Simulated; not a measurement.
The system is MgSe.

```
Se Mg
1.0
     4.22147    0.00000    0.00000
    -2.11073    3.65590    0.00000
     0.00000    0.00000    6.81672
Se Mg
2 2
Direct
  0.33333 0.66667 0.37669
  0.66667 0.33333 0.87669
  0.33333 0.66667 0.99831
  0.66667 0.33333 0.49831
```

The cell comes from a database or a generator and needn't be the stable form of this composition.

Base run:

```yaml
Program: an electronic-structure code
Functional: r2SCAN
Potentials_or_basis: built-in PAW
Cutoff: 500 eV
Density_cutoff: 2000 eV
k_mesh: 12 × 12 × 4
Occupations: fixed
Spin: no spin polarisation
```

Its results: band gap on the k mesh 3.36 eV, direct; pressure 0.0 GPa; largest force 0.008 eV/Å.

Problem. The run is repeated on the same cell with these changes: functional from r2SCAN to LDA; cutoff from 500 eV to 420 eV; density cutoff from 2000 eV to 1680 eV; level from r2scan to lda. What comes out?

Solution. Band gap on the k mesh 2.39 eV, direct; pressure -1.8 GPa; largest force 0.008 eV/Å.

Caveats: the PAW data sets come from PBE, with cores solved anew for the run's functional, which leaves a small shift of forces and pressure.

Not every run made on this cell is shown here.

Wall times with 4 atoms in the input: LDA band structure, 6.3 s; r2SCAN band structure, 15 s. They ran on 2 threads of AMD EPYC 7R13 (Zen 3). The times give a sense of scale, and aren't a controlled comparison. The hosts were shared, and the program was a development build.
